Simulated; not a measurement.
GaP at 2 GPa: from Born charge to LO–TO splitting and polaron coupling

Theory: DFT PBE, scalar-relativistic, plane waves, PAW. Plane waves to 420 eV; Γ-centred k mesh 8×8×8; fixed occupations. No spin polarisation. Phonons by linear response, acoustic sum rule imposed.

The cell, relaxed at 2 GPa:
Space group F-43m (No. 216). a = 5.461 Å, b = 5.461 Å, c = 5.461 Å, α = 90.00°, β = 90.00°, γ = 90.00°
| atom | site | symmetry | x | y | z |
| --- | --- | --- | --- | --- | --- |
| Ga | 4a | -43m | 0.0000 | 0.0000 | 0.0000 |
| P | 4c | -43m | 0.2500 | 0.2500 | 0.2500 |

The run warned that the force constants aren't converged on this k mesh, so the frequencies and all that is formed from them are rough.

Linear response gives ν_TO = 355.1 cm⁻¹, Born charges ±2.157 e (positive on Ga) and ε∞ = 10.418. The primitive cell holds 40.718 Å³, and the masses are 69.723 and 30.974 amu.

Problem. Find ν_LO and the static dielectric constant.

Solution. The long-wave field adds a restoring force: ω_LO² − ω_TO² = Z*²e²/(ε_vac ε∞ μV). In these units ν_LO² − ν_TO² = 4.92064×10⁷ Z*²/(μ V ε∞) cm⁻², with μ = m₁m₂/(m₁ + m₂) = 21.446 amu: 25168 cm⁻². So ν_LO = √(355.1² + 25168) = 389.0 cm⁻¹, and the run gives 389.0. Lyddane–Sachs–Teller then gives ε0 = ε∞ (ν_LO/ν_TO)² = 12.50, against 12.50 in the run (it forms both from the same three quantities, so the match checks the arithmetic only). Between ν_TO and ν_LO the dielectric function is negative and an undamped crystal reflects fully: a reststrahlen band from 25.7 to 28.2 μm.

Problem. What do the Clausius–Mossotti polarisability and the Szigeti charge come to?

Solution. With the Lorentz local field, α = (3V/4π)(ε∞ − 1)/(ε∞ + 2) = 7.37 Å³ for the pair, and e_S = 3Z*/(ε∞ + 2) = 0.52 e. The Born charge includes the electrons' response to the dipole's own local field, and e_S takes that enhancement out. The Lorentz field assumes point-like polarisable ions, a poor picture once ε∞ is this large, since the electron clouds then overlap or are shared, so both numbers are formal here.

Problem. How strongly does a slow electron couple to the LO mode?

Solution. For one isotropic parabolic band, Fröhlich's constant is α_F = (1/ε∞ − 1/ε0) √(m* Ry/ħω_LO), with Ry = 13.606 eV, ħω_LO = 48.2 meV and m* in free-electron masses: α_F = 0.0160 × 16.80 × √m* = 0.27 √m*. The band mass isn't part of this run; for m* = 0.1, 0.3 and 1 it gives 0.08, 0.15, 0.27. In weak coupling the polaron lies α_F ħω_LO below the band edge (7 meV at m* = 0.3) with a mass m*(1 + α_F/6); past α_F of about 5 or 6 that expansion fails. A semilocal functional's ε∞ tends to be too large, which taken alone lowers α_F.

Cost: 1 run of about 0.32 core-minutes, on AMD EPYC 9R45 (Zen 5) (shared hosts).

GaP comes out as a polar but largely covalent semiconductor. The Born charge of 2.157 e is sizeable, yet it measures how bond charge shifts as the sublattices move, not a static ionic charge. The modest electronegativity difference between Ga and P leaves the bonding electrons shared and easily polarised, so they screen the long-range field of the LO mode strongly. The lattice therefore adds little to the dielectric response, and it's this small ionic part that keeps the Fröhlich coupling weak for all three trial masses.

The difference of the squared LO and TO frequencies is set by the Born charge, electronic screening, masses and volume, not by the short-range force constants. An error in those constants would thus move both modes together, and the weak-coupling picture probably survives it. The conduction-band minimum of GaP lies near X and has a strongly anisotropic mass, so a single isotropic m* gives only the scale of the electron's polar coupling, not its total scattering by phonons.
